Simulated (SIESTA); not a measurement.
**AgI (Iodargyrite) under changes of volume**

One of the cells (34.988 Å³/atom); the others are scaled copies at fixed shape and fractional positions:

```
CELL_PARAMETERS angstrom
4.62040 0.00000 0.00000
-2.31020 4.00138 0.00000
0.00000 0.00000 7.56980
ATOMIC_POSITIONS crystal
I 0.33333 0.66667 0.50000
I 0.66667 0.33333 0.00000
Ag 0.33333 0.66667 0.13000
Ag 0.66667 0.33333 0.63000
```

```yaml
Program: SIESTA 5.4.2
Functional: PBE
Potentials_or_basis: PseudoDojo 0.4 standard (PBE files)
Basis: DZP (energy shift 0.003 Ry; two zetas on semicore shells)
Grid_cutoff: 800 Ry
Energy_shift: 0.003 Ry
k_mesh: 7 × 7 × 4
Occupations: fermi-dirac, width 0.05 eV
Spin: no spin polarisation
```

| volume (Å³/atom) | energy over the lowest point (meV/atom) | pressure (GPa) | gap on the mesh (eV) | largest force (eV/Å) |
| --- | --- | --- | --- | --- |
| 32.243 | ? | ? | ? | ? |
| 32.929 | 43.97 | 4.1 | 1.81 | 0.125 |
| 33.616 | 28.48 | 3.2 | 1.80 | 0.117 |
| 34.988 | 8.30 | 1.6 | 1.77 | 0.098 |
| 35.674 | 2.86 | 1.0 | 1.76 | 0.094 |
| 36.360 | 0.00 | 0.4 | 1.75 | 0.085 |

What does the run at 32.243 Å³/atom give?

Energy over the lowest point 63.67 meV/atom; pressure 5.2 GPa; gap on the mesh 1.83 eV; largest force 0.131 eV/Å.

Worked out: A Birch-Murnaghan fit of order 3 (a polynomial in V^(-2/3)) to the other rows has its minimum at 36.86 Å³/atom, just outside them, with B0 = V·E''(V) = 27 GPa and B' = 5.3 at fixed shape and positions, which overstates the stiffness. It gives 63.65 meV/atom at 32.243 Å³/atom, against the run's 63.67, and -dE/dV = 5.1 GPa, against 5.2. A straight line through the other rows of the gap, of slope -0.627 eV per unit of ln V (its deformation potential), extrapolates to 1.82 eV, against the run's 1.83.

Energies are extrapolated to zero smearing.

Caveats: short orbitals over semicore shells can move pressures by several GPa; spin-orbit coupling is left out, which moves the levels of the heavy elements; an odd mesh through Γ misses points on the zone boundary, where band edges often lie; the basis of atomic orbitals isn't converged, which shifts pressures, moduli and gaps.

Cost: 6 timed runs behind this (PBE single point; inputs of 4 atoms) took 45 to 50 s of wall time each (median 47 s), on one thread of Arm Neoverse V1. Launch command of the longest: `siesta AgI.fdf > AgI.out 2>&1`. The hosts were shared, so the times are rough.
